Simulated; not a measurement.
**TiBr2, one cell by several methods**

```yaml
crystal:
  lattice:
    - [3.62900, 0.00000, 0.00000]
    - [-1.81450, 3.14281, 0.00000]
    - [0.00000, 0.00000, 6.49200]
  atoms:
    - { symbol: Ti, position: [0.00000, 0.00000, 0.00000] }
    - { symbol: Br, position: [0.33333, 0.66667, 0.25000] }
    - { symbol: Br, position: [0.66667, 0.33333, 0.75000] }
```

Atom numbers follow the list: Ti1, Br2, Br3.

The cell is COD entry 1535971, as deposited and not checked against the literature; nothing was relaxed. Its inner coordinates are ideal values, not refined ones.

Methods: DFT, PBE, PAW with the program's default frozen-core files, scalar-relativistic; DFT, PBE, all-electron PAW with datasets made for the crystal, scalar-relativistic; DFT, PBE, all-electron LAPW, scalar-relativistic.

For PAW: a Γ-centred 12×12×6 k mesh, Fermi–Dirac smearing of 0.05 eV, cutoff 420 eV, no spin polarisation. The crystal-made all-electron datasets (AE datasets) take a cutoff of 240 eV at this cell. LAPW targets a basis error of 0.5 meV/atom. The runs share mesh, smearing and spin set-up. Plane-wave (PAW) pressures include the program's estimate of the Pulay term.

Stress and pressure are positive in compression.

Levels count from the Fermi level.

| quantity | PAW | AE datasets | LAPW |
| --- | --- | --- | --- |
| pressure (GPa) | -0.96 | -0.97 | -0.96 |
| stress xx (GPa) | -1.88 | -1.89 | -1.88 |
| stress zz (GPa) | 0.88 | 0.87 | 0.87 |
| force on Br2, z (eV/Å) | -0.113 | -0.115 | -0.115 |
| highest filled level at L (eV) | -0.946 | -0.945 | -0.945 |
| lowest empty level at L (eV) | 0.842 | 0.842 | 0.842 |
| highest filled level at H (eV) | -4.776 | -4.778 | -4.778 |
| lowest empty level at H (eV) | 0.353 | 0.352 | 0.352 |
| highest filled level at Γ (eV) | -0.075 | -0.075 | -0.075 |

PAW's pressure differs from the LAPW value by about 0.01 GPa or less.

Time and hardware: 3 timed runs behind this (inputs of 3 atoms) took 26 to 71 s of wall time each, on one thread of Arm Neoverse V2. Launch command: `dft run input.yaml --threads 1 --pin off --max-ram 4096MiB --backend cpu --events-out ev --progress --plain --runs-dir out`. The hosts were shared with other jobs. The program was a development build.
